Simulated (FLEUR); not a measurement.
**MnCo under changes of volume**

One of the cells (11.618 Å³/atom); the others are scaled copies at fixed shape and fractional positions:

```
Co Mn
1.0
     2.85360    0.00000    0.00000
     0.00000    2.85360    0.00000
     0.00000    0.00000    2.85360
Co Mn
1 1
Direct
  0.50000 0.50000 0.50000
  0.00000 0.00000 0.00000
```

The cell comes from a database or a generator and needn't be the stable form of this composition.

- Program: FLEUR MaX-R8.1 (later development tree)
- Functional: LDA
- Potentials or basis: all-electron
- Basis: FLAPW
- Kmax: 4.67 1/bohr
- k mesh: 9 × 9 × 9
- Occupations: fermi-dirac, width 0.05 eV
- Spin: collinear spin, ferromagnetic start
- Starting moments: [2.0, 4.001] μB

```csv
volume (Å³/atom),energy over the lowest point (meV/atom),moment (μB per cell)
10.921,0.00,3.93
11.154,11.20,3.95
11.618,?,?
12.083,110.79,4.04
12.316,146.33,4.06
```

**Question.** What does the run at 11.618 Å³/atom give?

**Answer.** Energy over the lowest point 51.68 meV/atom; moment 4.00 μB per cell.

Worked out: A Birch-Murnaghan fit of order 2 (a polynomial in V^(-2/3)) to the other rows has its minimum at 10.65 Å³/atom, just outside them, with B0 = V·E''(V) = 238 GPa. It gives 51.30 meV/atom at 11.618 Å³/atom, against the run's 51.68. A straight line through the other rows of the moment, of slope 0.0943 μB per Å³/atom, gives 3.99 μB, against the run's 4.00.

Energies are extrapolated to zero smearing.

Timing: 5 timed runs behind this (LDA equation of state; inputs of 2 atoms) took 63 to 71 s of wall time each (median 68 s), on one thread of Arm Neoverse V2. Launch command: `inpgen -f crystal.txt -profile fastHighL; fleur_MPI`. The hosts were shared with other jobs.
